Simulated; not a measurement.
## AgPt3: strain energy, fitted

AgPt3, Pm-3m, a = 3.969 Å. The structure is a COD entry; whether it is the stable form wasn't checked. The program: r2SCAN, PAW, 500 eV, Γ-centred 14×14×14 mesh on 4 atoms, Gaussian smearing 0.10 eV; no spin polarisation. Series: strain along c alone, the other axes held, atoms fixed by symmetry; x is the strain in per cent. y is the free energy over the unstrained cell, V0 = 15.628 Å³/atom.

```
x (%) y (meV/atom)
 -4.5         29.48
 -3.0             ?
 -1.5          2.94
  0.0          0.00
  1.5          3.07
  3.0         11.62
  4.5         25.16
```

Problem. Fit y = c2 x² + c3 x³ to the other rows, turn c2 into a modulus, and predict the missing energy.

Solution. Least squares on the rows shown. y = 1.3501 x² − 0.023477 x³. In eV per unit strain² c2 is 13.50; this is C33 with relaxed ions (E = ½ C33 V0 ε²): 2 × 13.50 × 160.2 / (15.628) = 277 GPa. The unstrained cell keeps some stress along the strain, worth a slope of 0.11 meV/atom per %, which the form leaves out. At x = -3.0 the fit asked for gives 12.78 meV/atom. The run gave 12.52 meV/atom, so the fit is 0.26 meV/atom too high, 0.88 % of the span of the series, against an rms of 0.11 meV/atom on the fitted rows. With a term in x⁴ added, a fit to the same known rows predicts 12.85 meV/atom, further off still.

Spin–orbit coupling is left out, which can shift energies with elements as heavy as these.

Cost: 7 runs of about 5.5 core-minutes in all, on Oxide Virtual Turin-like Processor (Zen 5) (shared hosts).